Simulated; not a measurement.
## Energy landscape near a NiTe structure

The calculation used an electronic-structure code, DFT r2SCAN, scalar-relativistic, plane waves, PAW.

Plane waves to 500 eV, a k mesh through Γ of 12×12×8 on the computed 4-atom cell and Gaussian smearing (0.10 eV); no spin polarisation.

Reference cell:

```xyz
4
Lattice="3.9570 0.0000 0.0000 -1.9785 3.4269 0.0000 0.0000 0.0000 5.3540" Properties=species:S:1:pos:R:3 pbc="T T T"
Ni    0.0000    0.0000    0.0000
Ni    0.0000    0.0000    2.6770
Te    0.0000    2.2846    1.3385
Te    1.9785    1.1423    4.0155
```

Each variant moves atoms of this cell by the vectors given, if any (Å), and then applies a symmetric strain (tensor components, Cartesian axes). The reference cell isn't relaxed at this level. Energies are per atom at zero smearing, counted from the reference cell. Pressure is positive in compression.

1. strain (xx yy zz yz xz xy, %) 0.12 0.12 -5.88 0.00 0.00 0.00
2. strain (xx yy zz yz xz xy, %) -4.67 -4.67 4.33 0.00 0.00 0.00
3. strain (xx yy zz yz xz xy, %) 3.89 3.89 0.89 0.00 0.00 0.00; moves: Ni1 (0.000, 0.000, -0.042); Ni2 (0.000, 0.000, 0.042)
4. strain (xx yy zz yz xz xy, %) 1.02 1.02 4.02 0.00 0.00 0.00
5. strain (xx yy zz yz xz xy, %) 1.45 1.45 -1.55 0.00 0.00 0.00
6. strain (xx yy zz yz xz xy, %) -3.39 -3.39 2.61 0.00 0.00 0.00
7. strain (xx yy zz yz xz xy, %) 2.66 2.66 -3.34 0.00 0.00 0.00

The reference cell has pressure 0.82 GPa, largest force 0.000 eV/Å and gap none (metal).

```tsv
result	ΔE (meV/atom)	P (GPa)	largest force (eV/Å)
A	39.7	6.94	0.00
B	-1.0	-0.84	0.00
C	29.2	7.71	0.00
D	20.0	-4.53	0.00
E	37.2	-6.88	0.24
F	5.6	-1.55	0.00
G	67.8	8.86	0.00
```

Q: Which variant gave which result?

A: A is 6, B is 5, C is 1, D is 4, E is 3, F is 7, G is 2.

Spin-orbit coupling is left out, which matters for the bands of heavy elements. Spin polarisation was left out, and a magnetic state may lie lower.

Cost: 8 timed runs behind this (r2SCAN single point; inputs of 4 atoms) took 36 to 64 s of wall time each (median 41 s), on one thread (processor not recorded). Launch command: `dft run input.yaml --threads 1 --pin off --max-ram 2560MiB --backend cpu --events-out ev --progress --plain --runs-dir out`. The program was a development build.
